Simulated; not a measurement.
BiS: equation of state with r2SCAN

Slab: BiS, a slab with vacuum.

```
Bi S
1.0
     2.84711   -2.80452    0.00000
     2.84711    2.80452    0.00000
    -1.65829    0.00000   10.92523
Bi S
2 2
Direct
  0.81083 0.81083 0.65729
  0.18918 0.18918 0.34271
  0.26639 0.26639 0.61440
  0.73361 0.73361 0.38560
```

| Property | Result |
| --- | --- |
| Program | unnamed code |
| Task | equation of state |
| Functional | r2SCAN |
| Potentials or basis | built-in PAW |
| Cutoff | 500 eV |
| Density cutoff | 2000 eV |
| k mesh | 7 × 7 × 3 |
| Occupations | fermi-dirac, width 0.05 eV |
| Spin | no spin polarisation |

```
Equilibrium volume                        : 43.00 Å³/atom
Bulk modulus at fixed shape and positions : 38 GPa
Pressure derivative of the bulk modulus   : 4.4
```

Energy against volume, from the lowest point:
| volume (Å³/atom) | energy (meV/atom) |
| --- | --- |
| 41.001 | 11.79 |
| 41.873 | 3.47 |
| 42.745 | 0.00 |
| 43.618 | 0.86 |
| 44.490 | 5.61 |
| 45.362 | 13.84 |
| 46.235 | 25.18 |

All runs of the series together: 88 s on 2 threads of Intel(R) Xeon(R) Platinum 8259CL CPU @ 2.50GHz (Skylake/Cascade Lake), on a shared host.

Caveat: the cell was scaled at fixed shape and fractional positions, which overstates the stiffness of a crystal with free parameters, most of all of layers and chains; the PAW data sets were made with another functional, which shifts forces and pressure a little.
